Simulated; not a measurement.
# TaSeS (P3m1): a series of runs, part 2 of 2

**4. Relaxation of cell and atoms, PBEsol+D3(BJ)-ATM**

input.yaml

```yaml
crystal:
  lattice:
    - [3.4333277683, 0.0, 0.0]
    - [-1.7166638842, 2.9733490669, 0.0]
    - [0.0, 0.0, 6.39995]
  atoms:
    - { symbol: Ta, position: [0.0, 0.0, 0.010597] }
    - { symbol: Se, position: [0.6666666667, 0.3333333333, 0.743908] }
    - { symbol: S, position: [0.3333333333, 0.6666666667, 0.245495] }
hamiltonian:
  xc: pbesol
  pseudopotentials: { kind: paw }
  dispersion: d3bjatm
kpoints:
  mp_grid: { grid: [9, 9, 4] }
scf:
  occupations: { method: fermi_dirac, width: 0.05 }
output:
  forces: true
  stress: true
  eigenvalues: true
relax:
  f_tol: 0.01
  max_steps: 40
  cell: { stress_tol: 0.05 }
```

Potentials or basis: built-in PAW.

Run with:

```
$ dft run input.yaml --threads 2 --pin off --max-ram 5632MiB --backend cpu --events-out ev --progress --plain --runs-dir out
```

Standard output:

```text
Warning: RAYON_NUM_THREADS=2 ignored (pool sized by the plan → 2); use --threads N
Engine: dft, x86_64-unknown-linux-gnu
Pseudopotentials: kind: paw
Pseudopotential: Ta, paw, valence charge 13, recommended cutoff 420 eV (normal), Ta.paw
Pseudopotential: Se, paw, valence charge 16, recommended cutoff 420 eV (normal), Se.paw
Pseudopotential: S, paw, valence charge 6, recommended cutoff 420 eV (normal), S.paw
Functional definition: PBEsol
  exchange = pbesol_x
  correlation = pbesol_c
Crystal: 3 atoms, lattice volume = 65.334 Å³
Basis set: ecut = 420 eV, 1305 PW (Γ), exchange–correlation on 48×48×90 points (8 copies of the dense FFT grid, shifted against one another)
Bands: 22, of which v1, the nominal top of the filled ones, is band 18 counted from 1 (17 counted from 0)
Symmetry: 6 space group operations
Space group: P3m1 (ITA 156), of the structure as read, at distance tolerance 4.0e-5 Å
k-points: 43 of 324 (time reversal used)
Non-local potential: Ta, projectors of the file, l = 0: 3, l = 1: 2, l = 2: 2, l = 3: 1
Non-local potential: Se, projectors of the file, l = 0: 2, l = 1: 2, l = 2: 3, l = 3: 1
Non-local potential: S, projectors of the file, l = 0: 2, l = 1: 2, l = 2: 2
PAW form: soft (Blöchl's): semilocal exchange-correlation on the pseudo side does not see the compensation charge
[... 119 lines left out ...]
  E_core_change = 1.284046  (= ΣΔE_core)
  E_smearing   = -0.011033  (= −TS)
  E_closure    = 0.000000  (closes the sum)
  Σ components = -16119.648764   (vs F -16119.648764, Δ=0.00e0)
--- Forces (eV/Å), atoms counted from 1 ---
  atom   1  Ta    -0.00000000     0.00000000    -0.00197647
  atom   2  Se    -0.00000000    -0.00000000     0.00146274
  atom   3  S      0.00000000     0.00000000     0.00051535
  max |Σ_I F_I| component: 1.62e-6 eV/Å
--- Stress (GPa, compression-positive) ---
        0.002815      -0.000000      -0.000000
       -0.000000       0.002815      -0.000000
       -0.000000      -0.000000      -0.043218
  P = ⅓ Tr σ = -0.0125 GPa (-0.125 kbar)
--- Band table (eV; the first three rows and the last of 43) ---
  k-point 0: bands = ["-55.7660", "-35.1560", "-35.1560", "-35.1473", "-35.1473", "-35.1453", "-22.2749", "-22.2178", "-22.2178", "-2.5901", "-0.4408", "5.3314", "9.2595", "9.2595", "11.9189", "12.5692", "12.7864", "12.7864", "13.0627", "13.0627", "16.4445", "16.4445"]
  k-point 1: bands = ["-55.7660", "-35.1560", "-35.1560", "-35.1473", "-35.1473", "-35.1453", "-22.2751", "-22.2178", "-22.2178", "-2.3769", "-0.8546", "6.0580", "9.2943", "9.2943", "10.2290", "12.6142", "12.6142", "13.0256", "13.0256", "13.4932", "16.8237", "16.8237"]
  k-point 2: bands = ["-55.7660", "-35.1560", "-35.1560", "-35.1473", "-35.1473", "-35.1453", "-22.2752", "-22.2178", "-22.2178", "-1.9684", "-1.4389", "7.2804", "8.6349", "9.3308", "9.3308", "12.4521", "12.4521", "12.9955", "12.9955", "13.8024", "17.2239", "17.2239"]
  k-point 42: bands = ["-55.7501", "-35.1557", "-35.1555", "-35.1466", "-35.1464", "-35.1432", "-22.4348", "-22.4306", "-22.2026", "-0.1724", "-0.1451", "7.1723", "7.2341", "7.5274", "8.5079", "9.3511", "9.3537", "13.7378", "13.8219", "14.4690", "18.0686", "18.3915"]
--- Relaxed structure (6 steps of the walk, 6 accepted, 1 SCFs on fresh bases) ---
  F+E_penalty+E_count = -16119.64876353 eV   max|allowed force component| = 1.977e-3 eV/Å   (the final SCF, on the basis selected at the relaxed cell)
  cell:  # Å, volume = 55.8332 Å³
    - [3.3303206657146642, 2.800154194536085e-11, -3.064619841367161e-33]
    - [-1.6651603328815818, 2.8841422992432015, 1.9114582972157505e-33]
    - [-5.712654042169063e-33, 8.160934345955798e-34, 5.812860655656054]
  atoms:
    - { symbol: Ta, position: [7.420392415927014e-34, 5.865562776206115e-34, 0.010745887426386396] }
    - { symbol: Se, position: [0.6666666666666666, 0.3333333333333333, 0.7174619660187609] }
    - { symbol: S, position: [0.33333333333333326, 0.6666666666666666, 0.27179214655485295] }
```

It took 19 s on 2 threads of Intel Xeon Platinum 8375C at 2.90GHz (Ice Lake), shared host; peak memory 0.49 GiB.

Results:

* Free energy: -16119.6488 eV
* Relaxed volume: 18.61 Å³/atom
* Relaxed cell: a = 3.330 Å, b = 3.330 Å, c = 5.813 Å, α = 90.00°, β = 90.00°, γ = 120.00°
* Space group after relaxing (to 0.05 Å): P3m1 (No. 156)
* Energy gained by relaxing: 61.1 meV/atom
* Ionic steps: 7
* Pressure after relaxing: 0.0 GPa
* Band gap on the k mesh: none (metal or under the smearing width)

The path:
```csv
step,energy change (eV),largest force (eV/Å),volume (Å³)
1,0.0000,0.4075,65.33
2,-0.1180,0.7564,56.44
3,-0.1813,0.0749,55.15
4,-0.1830,0.0152,56.42
5,-0.1843,0.0044,55.80
6,-0.1843,0.0020,55.83
7,-0.1833,0.0020,55.83
```

Final structure:
```
Ta Se S
1.0
     3.33032    0.00000    0.00000
    -1.66516    2.88414    0.00000
     0.00000    0.00000    5.81286
Ta Se S
1 1 1
Direct
  0.00000 0.00000 0.01075
  0.66667 0.33333 0.71746
  0.33333 0.66667 0.27179
```

Levels at points of the mesh, in eV from the Fermi level:
```tsv
k point	band 14	band 15	band 16	band 17	band 18	band 19	band 20	band 21
(0.00, 0.00, 0.00)	-3.50	-0.84	-0.19	0.02	0.02	0.30	0.30	3.68
(0.00, 0.00, -0.50)	-3.43	-3.43	-0.31	-0.31	0.23	0.23	1.04	4.46
```

Caveat: the plane-wave basis is chosen anew once the cell has moved, so the energies of steps on either side of that aren't comparable; the PAW data sets come from PBE, with cores solved anew for the run's functional, which leaves a small shift of forces and pressure. Spin-orbit coupling is left out, which matters for the levels of Ta.

**5. Relaxation of cell and atoms, PBEsol+D4**

Edit input.yaml of step 4 so:

```diff
@@ -12,3 +12,3 @@
   pseudopotentials: { kind: paw }
-  dispersion: d3bjatm
+  dispersion: d4
 kpoints:
```

Potentials or basis: built-in PAW.

Run with:

```
$ dft run input.yaml --threads 2 --pin off --max-ram 5632MiB --backend cpu --events-out ev --progress --plain --runs-dir out
```

Standard output:

```text
Warning: RAYON_NUM_THREADS=2 ignored (pool sized by the plan → 2); use --threads N
Engine: dft, x86_64-unknown-linux-gnu
Pseudopotentials: kind: paw
Pseudopotential: Ta, paw, valence charge 13, recommended cutoff 420 eV (normal), Ta.paw
Pseudopotential: Se, paw, valence charge 16, recommended cutoff 420 eV (normal), Se.paw
Pseudopotential: S, paw, valence charge 6, recommended cutoff 420 eV (normal), S.paw
Functional definition: PBEsol
  exchange = pbesol_x
  correlation = pbesol_c
Crystal: 3 atoms, lattice volume = 65.334 Å³
Basis set: ecut = 420 eV, 1305 PW (Γ), exchange–correlation on 48×48×90 points (8 copies of the dense FFT grid, shifted against one another)
Bands: 22, of which v1, the nominal top of the filled ones, is band 18 counted from 1 (17 counted from 0)
Symmetry: 6 space group operations
Space group: P3m1 (ITA 156), of the structure as read, at distance tolerance 4.0e-5 Å
k-points: 43 of 324 (time reversal used)
Non-local potential: Ta, projectors of the file, l = 0: 3, l = 1: 2, l = 2: 2, l = 3: 1
Non-local potential: Se, projectors of the file, l = 0: 2, l = 1: 2, l = 2: 3, l = 3: 1
Non-local potential: S, projectors of the file, l = 0: 2, l = 1: 2, l = 2: 2
PAW form: soft (Blöchl's): semilocal exchange-correlation on the pseudo side does not see the compensation charge
PAW frozen core: Ta, regenerated for the run's functional, and the local potential with it (the file was generated under x = pbe(κ = 0.804, μ = 0.2195149727645171), c = pbe(β = 0.06672455060314922))
PAW frozen core: Se, regenerated for the run's functional, and the local potential with it (the file was generated under x = pbe(κ = 0.804, μ = 0.2195149727645171), c = pbe(β = 0.06672455060314922))
PAW frozen core: S, regenerated for the run's functional, and the local potential with it (the file was generated under x = pbe(κ = 0.804, μ = 0.2195149727645171), c = pbe(β = 0.06672455060314922))
PAW one-centre angular grid: Ta, 590 points (default); XC on 64 Gauss nodes
PAW one-centre angular grid: Se, 590 points (default); XC on 64 Gauss nodes
PAW one-centre angular grid: S, 110 points (default); XC on 64 Gauss nodes
Initial density: superposition of atomic densities (neutral atoms: chi_scale 0, normalization atom), corrected by the library's trained network
Initial wavefunctions: pseudopotential atomic-orbital guess
Functional: x = pbesol(κ = 0.804, μ = 0.12345679012345678), c = pbesol(β = 0.046)
SCF iter   1: F=—  HF=-16118.985424 eV  |F-HF|=—  |Δ(HF+E_count)|=         —  Δρ=4.15e-3  dr2=1.99e-2  ethr=1.77e-3  ⟨swp⟩=5.9  Hψ=4515  notcnv=0
preconditioner: auto → LDOS  [metal: Δε(μ)=0.029 eV  Ē_g=8.342 eV  σ=0.050 eV  W_gap=0.14  n_scr=22 (ndim 8)  ℏωp=18.9 eV  f_vac=0.045  D(μ)=2.03/eV (n_scr^D=22)  β→1.0]
SCF iter   2: F=—  HF=-16118.982731 eV  |F-HF|=—  |Δ(HF+E_count)|=   2.69e-3  Δρ=1.58e-3  dr2=1.30e-3  ethr=5.68e-5  ⟨swp⟩=2.5  Hψ=2007  notcnv=0
SCF iter   3: F=—  HF=-16118.982261 eV  |F-HF|=—  |Δ(HF+E_count)|=   4.69e-4  Δρ=5.78e-4  dr2=3.84e-4  ethr=3.71e-6  ⟨swp⟩=2.0  Hψ=1659  notcnv=0
SCF iter   4: F=—  HF=-16118.982121 eV  |F-HF|=—  |Δ(HF+E_count)|=   1.40e-4  Δρ=2.42e-4  dr2=7.27e-5  ethr=1.10e-6  ⟨swp⟩=2.0  Hψ=1641  notcnv=0
SCF iter   5: F=—  HF=-16118.982108 eV  |F-HF|=—  |Δ(HF+E_count)|=   1.31e-5  Δρ=5.17e-5  dr2=2.96e-6  ethr=2.08e-7  ⟨swp⟩=2.0  Hψ=1245  notcnv=0
SCF iter   6: F=—  HF=-16118.982108 eV  |F-HF|=—  |Δ(HF+E_count)|=   5.85e-7  Δρ=1.11e-5  dr2=1.09e-7  ethr=8.45e-9  ⟨swp⟩=2.3  Hψ=1451  notcnv=0
SCF iter   7: F=-16118.982108 eV  HF=-16118.982108 eV  |F-HF|=1.28e-9  |Δ(HF+E_count)|=   8.85e-9  Δρ=2.75e-6  dr2=5.11e-9  ethr=2.86e-10  ⟨swp⟩=4.8  Hψ=3166  notcnv=0
SCF 1 converged in 7 iterations: F = -16118.982108 eV  dr2 = 5.11e-9
[... 70 lines left out ...]
iter 1 solved again at ethr=6.80e-8 eV; its pass at ethr=3.10e-3 eV (dr2=2.38e-5 eV) is discarded
SCF iter   1: F=—  HF=-16119.090300 eV  |F-HF|=—  |Δ(HF+E_count)|=         —  Δρ=9.77e-5  dr2=5.90e-7  ethr=6.80e-8  ⟨swp⟩=3.0  Hψ=6862  notcnv=0
preconditioner: auto → Kerker (q_TF=auto, 2.512 Å⁻¹)  [metal: Δε(μ)=0.062 eV  Ē_g=8.752 eV  σ=0.050 eV  W_gap=0.28  n_scr=22 (ndim 8)  ℏωp=20.2 eV  f_vac=0.007  D(μ)=1.44/eV (n_scr^D=4)]
SCF iter   2: F=—  HF=-16119.090257 eV  |F-HF|=—  |Δ(HF+E_count)|=   4.29e-5  Δρ=5.26e-5  dr2=2.51e-7  ethr=1.69e-9  ⟨swp⟩=2.0  Hψ=1649  notcnv=0
SCF iter   3: F=—  HF=-16119.090257 eV  |F-HF|=—  |Δ(HF+E_count)|=   2.68e-7  Δρ=1.74e-5  dr2=2.86e-8  ethr=7.18e-10  ⟨swp⟩=2.4  Hψ=1712  notcnv=0
SCF iter   4: F=—  HF=-16119.090257 eV  |F-HF|=—  |Δ(HF+E_count)|=   2.55e-8  Δρ=1.91e-6  dr2=1.14e-9  ethr=8.17e-11  ⟨swp⟩=2.1  Hψ=1693  notcnv=0
SCF iter   5: F=—  HF=-16119.090257 eV  |F-HF|=—  |Δ(HF+E_count)|=  4.44e-10  Δρ=3.92e-7  dr2=1.37e-10  ethr=3.25e-12  ⟨swp⟩=2.5  Hψ=1663  notcnv=0
SCF iter   6: F=-16119.090257 eV  HF=-16119.090257 eV  |F-HF|=1.09e-11  |Δ(HF+E_count)|=  3.46e-11  Δρ=9.25e-8  dr2=1.53e-11  ethr=1.00e-12  ⟨swp⟩=6.0  Hψ=4358  notcnv=0
SCF 7 converged in 6 iterations: F = -16119.090257 eV  dr2 = 1.53e-11
relax step   7: F+E_penalty+E_count = -16119.09025734 eV  Δ(F+E_penalty+E_count) = +8.798e-4 eV  max|allowed force component| = 2.270e-3 eV/Å  Δτ_max = 0.0000 Å  P = -0.017 GPa  Ω = 57.509 Å³  stress off target by 2.40e-2 GPa  SCF on the basis re-selected at this cell (its energy is not comparable with the rows above)  (6 SCF iters)
basis re-selected at this cell: Δ(F+E_penalty+E_count) = +8.798e-4 eV, ΔP = -0.012 GPa vs the last step (what re-selecting the basis moved, of the pressure what is left beyond the Pulay correction that the steps carried, after the strain that the cell walked since its last selection, with what the two solves' SCF thresholds leave and, on support functions, any second-order correction that the steps lacked; it is no measure of the basis error at this ecutwfc). The dense FFT grid was sized anew with the basis: this SCF ran on 24×24×40 points, the steps before it on 24×24×45, so part of this shift can come from that change (see relax.cell in the input reference). This SCF's stress stands 2.40e-2 GPa from its target on what of the cell is left free (relax.cell.stress_tol is 5.00e-2 GPa) and its largest allowed force component is 2.27e-3 eV/Å (relax.f_tol is 1.00e-2 eV/Å): within both
SCF converged after 6 iterations
Free energy (F): -16119.090257 eV
Harris-Foulkes:  -16119.090257 eV  (|F-HF|=1.09e-11)
Internal energy: -16119.078447 eV  (E = F + TS)
E sigma→0 (E₀):  -16119.084352 eV
Entropy (-TS):   -0.011810 eV (-3.937 meV/atom)
Fermi energy:    12.230936 eV
--- Per-component energies (eV) ---
  E_band       = -499.392577
  E_kinetic    = 593.700725
  E_local      = -3535.408808  (includes V_loc(G=0)·N_el)
  E_nonlocal   = -546.799046
  E_hartree    = 1641.445604
  E_xc         = -417.887487
  E_vxc        = -391.178325  (∫ρ·V_xc dr)
  E_paw        = -10724.642408  (= ΣΔE_a)
  E_vpaw       = 97.402003  (= ΣTr[D̂ρ^β])
  E_aug_tail   = -0.000441  (compensation charges beyond the density's cutoff)
  E_ewald      = -3130.129012
  E_disp       = -0.641622  (pairwise vdW)
  E_core_change = 1.284046  (= ΣΔE_core)
  E_smearing   = -0.011810  (= −TS)
  E_closure    = 0.000000  (closes the sum)
  Σ components = -16119.090257   (vs F -16119.090257, Δ=0.00e0)
--- Forces (eV/Å), atoms counted from 1 ---
  atom   1  Ta    -0.00000000     0.00000000     0.00227045
  atom   2  Se    -0.00000000    -0.00000000    -0.00066323
  atom   3  S      0.00000000     0.00000000    -0.00160679
  max |Σ_I F_I| component: 4.25e-7 eV/Å
--- Stress (GPa, compression-positive) ---
       -0.013935       0.000000      -0.000000
        0.000000      -0.013935       0.000000
       -0.000000       0.000000      -0.023996
  P = ⅓ Tr σ = -0.0173 GPa (-0.173 kbar)
--- Band table (eV; the first three rows and the last of 43) ---
  k-point 0: bands = ["-56.3311", "-35.6461", "-35.6461", "-35.6371", "-35.6371", "-35.6336", "-22.8257", "-22.7821", "-22.7821", "-2.9554", "-0.9732", "4.9999", "8.7348", "8.7348", "11.2467", "12.0670", "12.2169", "12.2169", "12.5121", "12.5121", "15.9938", "15.9938"]
  k-point 1: bands = ["-56.3311", "-35.6461", "-35.6461", "-35.6371", "-35.6371", "-35.6336", "-22.8258", "-22.7821", "-22.7821", "-2.7712", "-1.3209", "5.6516", "8.7618", "8.7618", "9.6950", "12.0809", "12.0809", "12.4852", "12.4852", "12.9177", "16.3023", "16.3023"]
  k-point 2: bands = ["-56.3311", "-35.6461", "-35.6461", "-35.6371", "-35.6371", "-35.6336", "-22.8260", "-22.7821", "-22.7821", "-2.4568", "-1.7819", "6.7126", "8.2541", "8.7898", "8.7898", "11.9521", "11.9521", "12.4618", "12.4618", "13.2289", "16.6267", "16.6267"]
  k-point 42: bands = ["-56.3165", "-35.6455", "-35.6452", "-35.6369", "-35.6366", "-35.6317", "-22.9866", "-22.9825", "-22.7580", "-0.6484", "-0.6251", "6.7551", "6.8371", "7.0076", "8.1550", "8.8280", "8.8420", "13.2675", "13.3465", "13.8780", "17.3817", "17.6844"]
--- Relaxed structure (6 steps of the walk, 6 accepted, 1 SCFs on fresh bases) ---
  F+E_penalty+E_count = -16119.09025734 eV   max|allowed force component| = 2.270e-3 eV/Å   (the final SCF, on the basis selected at the relaxed cell)
  cell:  # Å, volume = 57.5091 Å³
    - [3.3487951122041495, 2.815687487513355e-11, -1.138287369657917e-32]
    - [-1.674397556126459, 2.9001416392238744, -3.749371757852148e-34]
    - [-2.121842929948509e-32, -1.3057494953529288e-32, 5.921460231317511]
  atoms:
    - { symbol: Ta, position: [1.7772435058134296e-33, 1.129930497989703e-33, 0.010674810457086004] }
    - { symbol: Se, position: [0.6666666666666666, 0.33333333333333326, 0.7232147726269572] }
    - { symbol: S, position: [0.3333333333333333, 0.6666666666666666, 0.26611041691595666] }
```

Run time: 19 s. Hardware: 2 threads of Intel Xeon Platinum 8375C at 2.90GHz (Ice Lake), shared host; peak memory 0.48 GiB.

What came out:

* Free energy: -16119.0903 eV
* Relaxed volume: 19.17 Å³/atom
* Relaxed cell: a = 3.349 Å, b = 3.349 Å, c = 5.921 Å, α = 90.00°, β = 90.00°, γ = 120.00°
* Space group after relaxing (to 0.05 Å): P3m1 (No. 156)
* Energy gained by relaxing: 36.0 meV/atom
* Ionic steps: 7
* Pressure after relaxing: 0.0 GPa
* Band gap on the k mesh: none (metal or under the smearing width)

Forces on the atoms (eV/Å):
```
Ta   0.000  0.000  0.002
Se   0.000  0.000 -0.001
S    0.000  0.000 -0.002
```

Step by step:
| step | energy change (eV) | largest force (eV/Å) | volume (Å³) |
| --- | --- | --- | --- |
| 1 | 0.0000 | 0.4151 | 65.33 |
| 2 | -0.0498 | 0.6478 | 56.58 |
| 3 | -0.1049 | 0.0392 | 58.43 |
| 4 | -0.1085 | 0.0511 | 57.08 |
| 5 | -0.1090 | 0.0121 | 57.59 |
| 6 | -0.1090 | 0.0022 | 57.51 |
| 7 | -0.1081 | 0.0023 | 57.51 |

Final structure:
```cif
data_structure
_symmetry_space_group_name_H-M 'P 1'
_symmetry_Int_Tables_number 1
_cell_length_a 3.3488
_cell_length_b 3.3488
_cell_length_c 5.9215
_cell_angle_alpha 90.000
_cell_angle_beta 90.000
_cell_angle_gamma 120.000
_cell_volume 57.51
loop_
_atom_site_label
_atom_site_type_symbol
_atom_site_fract_x
_atom_site_fract_y
_atom_site_fract_z
_atom_site_occupancy
Ta1 Ta 0.00000 0.00000 0.01067 1
Se1 Se 0.66667 0.33333 0.72321 1
S1 S 0.33333 0.66667 0.26611 1
```

Caveat: the plane-wave basis is chosen anew once the cell has moved, so the energies of steps on either side of that aren't comparable; the PAW data sets come from PBE, with cores solved anew for the run's functional, which leaves a small shift of forces and pressure. Spin-orbit coupling is left out, which matters for the levels of Ta.

**6. Overview**

```csv
level,gap on the mesh (eV),pressure (GPa),relaxed volume (Å³/atom)
PBEsol,none,0.0,20.06
PBEsol+D3(BJ),none,0.0,18.44
PBEsol+D3(BJ)-ATM,none,0.0,18.61
PBEsol+D4,none,0.0,19.17
```

Alike in all rows: task relaxation of cell and atoms; potentials or basis built-in PAW; no spin polarisation; cell relaxed; k mesh 9 × 9 × 4; cutoff (eV) 420; smearing fermi-dirac 0.05 eV.

Caveats: the plane-wave basis is chosen anew once the cell has moved, so the energies of steps on either side of that aren't comparable; the PAW data sets come from PBE, with cores solved anew for the run's functional, which leaves a small shift of forces and pressure; this functional lacks dispersion, which binds the layers, so the pressure and a relaxed spacing across them are unreliable (some runs); the volume moved by over 15 % (some runs).

Absolute energies hang on the potentials; compare differences alone.
